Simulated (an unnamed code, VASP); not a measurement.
## CaSe in VASP and in the unnamed code

```xyz
2
Lattice="-0.0568 3.2957 3.2957 3.2712 0.1036 3.1353 3.2712 3.1353 0.1036" Properties=species:S:1:pos:R:3 pbc="T T T"
Ca   -0.1119   -0.0686   -0.0686
Se    4.9762    4.9696    4.9696
```

Alike in both runs: task single point; functional PBEsol; k mesh 6 × 6 × 6; occupations gaussian, width 0.02 eV; no spin polarisation.

|  | VASP | unnamed code |
| --- | --- | --- |
| version | VASP 6.6.1 | unnamed code |
| potentials or method | VASP PAW PBE potentials, release 64 (Ca_sv, Se) | scalar-relativistic, plane waves, PAW |
| plane-wave cutoff (eV) | 520 | 420 |
| valence electrons in the cell | 16 | 26 |

|  | VASP | unnamed code | unnamed code less VASP |
| --- | --- | --- | --- |
| gap on the k mesh at the Fermi level (eV) | 2.76 | 2.76 | -0.001 |
| least direct gap on the mesh (eV) | 2.98 | 2.98 | 0.000 |
| pressure (GPa) | 2.6 | 2.4 | -0.16 |
| largest component of the traceless stress (GPa) | 3.42 | 3.36 | -0.059 |
| rms of the force components (eV/Å) | 1.036 | 1.024 | -0.0127 |

Atom by atom the forces differ by 0.013 eV/Å (rms over components). The two sets of potentials don't hold the same shells in valence.

Caveats: the PAW data sets were made with another functional, which shifts forces and pressure a little (VASP). A k mesh can miss the band edges.

How long it took:

- unnamed code: 14 s of wall time on 1 thread (processor not recorded), started by `dft run input.yaml --threads 1 --pin off --max-ram 1331MiB --backend cpu --events-out ev --progress --plain --runs-dir out`.

Each time is that of a single run on a shared host, so it is rough. A run may also have computed things that aren't shown. The unnamed code was a development build.
